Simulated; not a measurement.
CaCd$_{2}$Sb$_{2}$, a database entry at a rescaled volume

```xyz
5
Lattice="2.3467 4.0646 0.0000 -2.3467 4.0646 0.0000 0.0000 0.0000 7.6696" Properties=species:S:1:pos:R:3 pbc="T T T"
Cd   -0.0002    2.7099    4.8295
Cd    0.0002    5.4194    2.8400
Sb   -0.0002    2.7099    1.8307
Sb    0.0002    5.4194    5.8389
Ca    0.0000    0.0000    0.0000
```

Level: PBE, no spin polarisation; 420 eV; 8×8×5 Γ-centred mesh; fermi-dirac occupations (width 0.1 eV); the program, fixed geometry.

Q: What do density and ELF say about some of the short contacts?

A: Cd–Sb at 2.89 Å: least valence density 0.28 e/Å³ and ELF 0.35 there. Sb–Ca at 3.27 Å: least valence density 0.12 e/Å³ and ELF 0.11 there. Cd–Cd at 3.36 Å: least valence density 0.11 e/Å³ and ELF 0.17 there. These are pseudo-fields; inside the PAW spheres they differ from the all-electron ones.

Q: Is the cell too large or too small?

A: The pressure is 0.5 GPa (compression positive), so with the atoms held at these fractions the cell would first expand.

Q: Is there a gap?

A: Counting bands on this mesh leaves a gap of 0.14 eV, but it is narrow, so a finer mesh and a narrower smearing would have to settle it.

Q: Give the Bader charges.

A: Bader charges in e: Ca +1.38, Cd +0.28, Sb -0.97. In the mean Ca gives up most and Sb takes most.

Q: Is it stable against the elements?

A: -0.47 eV an atom against the elements' usual phases (free molecules for gases, crystals otherwise, with no correction for O₂ or N₂), so it is bound against them; other compounds may still compete. Relaxing would lower it.

Q: Where is the largest force?

A: The largest is on Sb3 (and as large on other atoms): 0.13 eV/Å, components (0.00, 0.00, -0.13). It makes 110° with the line to a nearest neighbour, Cd2 at 2.89 Å.

Origin: a database entry at a rescaled volume. Caveats: the gap is not wide against the smearing.

Run time: the run behind this (5 atoms in its input) took 70 s of wall time on one thread (processor not recorded). The program was a development build.
